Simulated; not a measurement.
# SrGaGeH: levels and charges under dearer methods

A database entry relaxed whole under PBEsol at zero pressure (P3m1, No. 156):

```
Sr Ga Ge H
1.0
     4.20195    0.00000    0.00000
    -2.10097    3.63899    0.00000
     0.00000    0.00000    4.84515
Sr Ga Ge H
1 1 1 1
Direct
  0.33333 0.66667 0.99659
  0.00000 0.00000 0.55378
  0.66667 0.33333 0.43443
  0.00000 0.00000 0.91380
```

Its volume is 18.52 Å³ an atom, -5.7 % against the entry's 19.64, a cell as deposited in COD (2008).

Single points on this cell with plane-wave PAW DFT (hybrids 420 eV; fermi-dirac occupations of width 0.020 eV; no moments): HSE06 on a 6×6×4 Γ-centred mesh; PBE0 on a 6×6×4 Γ-centred mesh. A PBEsol run on the same cell placed the band edges, to judge whether these meshes hold them.

Question: What does each level give for gap and charges?

Answer: The runs give:

```tsv
level	gap (eV), or kind	pressure (GPa)	Bader charge of Sr (e)	Bader charge of Ga (e)	Bader charge of Ge (e)	Bader charge of H (e)
HSE06	0.97	1.8	+1.40	+0.28	-1.08	-0.60
PBE0	1.58	1.7	+1.40	+0.28	-1.09	-0.60
```

PBE0 keeps its exact exchange at long range, where HSE06 screens it, and its gap is wider by 0.61 eV on their common mesh.

Caveats: the relaxation kept the start's symmetry; HSE06 is read on its mesh and at the zone's corners, PBE0 on its mesh alone; the relaxed cell lies far from the entry, by an error of the functional or of the entry; hybrid pressures are good to a few tenths of a GPa; pressure is positive in compression.

Run times: 4 timed runs behind this (inputs of 4 atoms) took 16 s to 1.7 min of wall time each, on 2 threads of Intel Xeon 6975P-C (Granite Rapids). Launch command: `dft run input.yaml --threads 2 --pin off --max-ram 5632MiB --backend cpu --events-out ev --progress --plain --runs-dir out`. The hosts were shared, so the times are rough. The program was a development build.
